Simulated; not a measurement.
All numbers below come from an electronic-structure code, DFT PBE, scalar-relativistic, plane waves, PAW. Settings: cutoff 420 eV, Γ-centred meshes spaced at most about 0.3 Å⁻¹ (2π included), Gaussian smearing. No spin polarisation.

All energies are static (0 K, no zero-point motion).

Two forms of CsGeBr3 were relaxed alike.

A.

```xyz
5
Lattice="5.6076 0.0000 0.0000 0.0000 5.6076 0.0000 0.0000 0.0000 5.6076" Properties=species:S:1:pos:R:3 pbc="T T T"
Cs    0.0000    0.0000    0.0000
Ge    2.8038    2.8038    2.8038
Br    2.8038    2.8038    0.0000
Br    2.8038    0.0000    2.8038
Br    0.0000    2.8038    2.8038
```

B.

```xyz
5
Lattice="4.0163 2.3188 3.4288 -4.0163 2.3188 3.4288 0.0000 -4.6376 3.4288" Properties=species:S:1:pos:R:3 pbc="T T T"
Cs    0.0000    0.0000   10.2649
Ge    0.0000    0.0000    4.8935
Br   -1.9134   -1.1047    3.5809
Br    0.0000    2.2094    3.5809
Br    1.9134   -1.1047    3.5809
```

Task: Which would you expect to be lower, and how large is the difference?

Result: B is lower, by 18 meV/atom. A has the cubic perovskite type, space group Pm-3m (No. 221), 35.3 Å³/atom and a gap of 0.75 eV on its mesh; B has space group R3m (No. 160), 38.3 Å³/atom and a gap of 1.43 eV. Counting Br atoms around Cs and Ge (those within 1.25 times the shortest such distance or 1.15 times the sum of covalent radii, 1.27 where that leaves under three), A has Cs 12, Ge 6 and B has Cs 12, Ge 3. The lower one is the more open, so pressure narrows the difference. Origin: A, reached from a Materials Project cell; B, reached from a Materials Project cell, among other starts.

Kohn–Sham gaps at this level usually fall short of measured ones.
